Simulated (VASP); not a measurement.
# AlP: convergence, band structure

AlP, F-43m (no. 216), 2 atoms in the cell. TB-mBJ; PAW potentials P, Al (PBE set). VASP 6.6.1.

Wanted: band energies at the path's corners within 0.006 eV; gap on the path within 0.003 eV.

What the run is for: bands; Route: KPOINTS_OPT.

Band energies at the path's corners: the two highest filled and two next bands alone, counted from the valence top.

POSCAR:
```
AlP
1.0
    0.0000000000      2.7255000000      2.7255000000
    2.7255000000      0.0000000000      2.7255000000
    2.7255000000      2.7255000000      0.0000000000
P Al
1 1
Direct
    0.7500000000      0.7500000000      0.7500000000
    0.0000000000      0.0000000000      0.0000000000
```

The series start from Plane-wave cutoff (eV): 290; k-point mesh: 6 × 6 × 6; k points a path segment: 12; Bands in all (NBANDS): 16; Aspherical gradient terms in the spheres (LASPH): yes; Electronic threshold (eV): 1e-6. Each series keeps the choices made before it, and each single choice may use up half of a tolerance. Times cover all steps of a run.

## Plane-wave cutoff (eV)

| Plane-wave cutoff (eV) | Band energies at the path's corners, largest deviation (eV) | Gap on the path (eV) |
|---|---|---|
| 200 | 0.0124 | 2.3834 |
| 260 | 0.0088 | 2.4010 |
| 290 | 0.0095 | 2.4006 |
| 330 | 0.0072 | 2.3990 |
| 410 | 0.0021 | 2.3963 |
| 510 (reference) | 0.0000 | 2.3958 |

Chosen: 410, the loosest value from which every tighter one stays within half of the tolerance.

## k-point mesh

| k-point mesh | Band energies at the path's corners, largest deviation (eV) | Gap on the path (eV) | Time (s) |
|---|---|---|---|
| 2 × 2 × 2 | 0.5084 | 2.7635 | 26 |
| 3 × 3 × 3 | 0.1229 | 2.4673 | 23 |
| 4 × 4 × 4 | 0.0365 | 2.4143 | 30 |
| 5 × 5 × 5 | 0.0116 | 2.4004 | 32 |
| 6 × 6 × 6 | 0.0039 | 2.3963 | 39 |
| 7 × 7 × 7 | 0.0014 | 2.3950 | 41 |
| 9 × 9 × 9 | 0.0001 | 2.3943 | 59 |
| 11 × 11 × 11 (reference) | 0.0000 | 2.3942 | 98 |

Chosen: 7 × 7 × 7.

## k points a path segment

| k points a path segment | Band energies at the path's corners, largest deviation (eV) | Gap on the path (eV) |
|---|---|---|
| 5 | 0.0000 | 2.3950 |
| 8 | 0.0000 | 2.3950 |
| 12 | 0.0000 | 2.3950 |
| 20 | 0.0000 | 2.3950 |
| 32 (reference) | 0.0000 | 2.3950 |

Chosen: 5.

## Bands in all (NBANDS)

| Bands in all (NBANDS) | Band energies at the path's corners, largest deviation (eV) | Gap on the path (eV) | Time (s) |
|---|---|---|---|
| 6 | 0.0057 | 2.3948 | 18 |
| 7 | 0.0001 | 2.3948 | 19 |
| 8 | 0.0000 | 2.3948 | 19 |
| 10 | 0.0000 | 2.3948 | 27 |
| 16 | 0.0002 | 2.3950 | 39 |
| 26 (reference) | 0.0000 | 2.3948 | 47 |

Chosen: 7.

## Aspherical gradient terms in the spheres (LASPH)

| Aspherical gradient terms in the spheres (LASPH) | Band energies at the path's corners, largest deviation (eV) | Gap on the path (eV) | Time (s) |
|---|---|---|---|
| yes | 0.0000 | 2.3948 | 19 |
| no | 0.0000 | 2.3948 | 16 |

Chosen: yes; no other choice that stays within half of the tolerance saves 30 % of the time.

## Electronic threshold (eV)

| Electronic threshold (eV) | Band energies at the path's corners, largest deviation (eV) | Gap on the path (eV) | Time (s) |
|---|---|---|---|
| 0.001 | 0.0554 | 2.4095 | 8.1 |
| 0.0001 | 0.0002 | 2.3949 | 14 |
| 1e-5 | 0.0001 | 2.3949 | 16 |
| 1e-6 | 0.0001 | 2.3948 | 19 |
| 1e-7 (reference) | 0.0000 | 2.3948 | 21 |

Chosen: 0.0001.

## All choices together

| Input | Band energies at the path's corners, largest deviation (eV) | Gap on the path (eV) |
|---|---|---|
| the program's defaults (naive) | 0.0457 | 2.4149 |
| chosen settings | 0.0034 | 2.3949 |
| reference settings throughout | 0.0000 | 2.3938 |

The tolerance is met.

## The input

INCAR.step1:
```
ISMEAR = 0 ; SIGMA = 0.03
LWAVE = T ; LCHARG = F
NBANDS = 7 ; PREC = Accurate
LASPH = T ; LREAL = F
ALGO = Normal ; EDIFF = 1E-4
NELM = 120 ; GGA_COMPAT = F
ENCUT = 410 ; EFERMI = MIDGAP
GGA = PE
```

INCAR.step2, as INCAR.step1 but for:
```
- LWAVE = T
- GGA = PE
+ METAGGA = MBJ
+ LWAVE = F
+ LMIXTAU = T
+ ISTART = 1
```

KPOINTS:
```
Automatic mesh
0
Gamma
  7 7 7
  0 0 0
```

KPOINTS_OPT:
```
path GXWKGLUWLK,UX
5
line-mode
reciprocal
 0.0000000000  0.0000000000  0.0000000000  G
 0.5000000000  0.0000000000  0.5000000000  X

 0.5000000000  0.0000000000  0.5000000000  X
 0.5000000000  0.2500000000  0.7500000000  W

 0.5000000000  0.2500000000  0.7500000000  W
 0.3750000000  0.3750000000  0.7500000000  K

 0.3750000000  0.3750000000  0.7500000000  K
 0.0000000000  0.0000000000  0.0000000000  G

 0.0000000000  0.0000000000  0.0000000000  G
 0.5000000000  0.5000000000  0.5000000000  L

 0.5000000000  0.5000000000  0.5000000000  L
 0.6250000000  0.2500000000  0.6250000000  U

 0.6250000000  0.2500000000  0.6250000000  U
 0.5000000000  0.2500000000  0.7500000000  W

 0.5000000000  0.2500000000  0.7500000000  W
 0.5000000000  0.5000000000  0.5000000000  L

 0.5000000000  0.5000000000  0.5000000000  L
 0.3750000000  0.3750000000  0.7500000000  K

 0.6250000000  0.2500000000  0.6250000000  U
 0.5000000000  0.0000000000  0.5000000000  X
```

Commands (each step's output is kept before the next begins):
```
cat potpaw_PBE.64/P/POTCAR potpaw_PBE.64/Al/POTCAR > POTCAR
cp INCAR.step1 INCAR
mpirun -np 1 vasp_std > vasp.out
cp INCAR.step2 INCAR
mpirun -np 1 vasp_std > vasp.out
```

Limits: 5 points a segment give these numbers, but are too few to draw the bands.

The chosen input took VASP 6.6.1 14 s on 1 core (AMD EPYC 9R45 (Zen 5)), a shared host.

## An input that fails: too few bands

VASP's message: The number of bands is not sufficient to hold all electrons. I am sorry, but this calculation does not make sense. If you want to calculate only selected states, you need to set either EFERMI or EREF. EREF specifies around which energy states are supposed to be calculated. I found NBANDS = 3, NELECT = ….

Changes against the starting input:
```
- NBANDS = 16
- NELM = 120
+ NBANDS = 3
+ NELM = 88
```
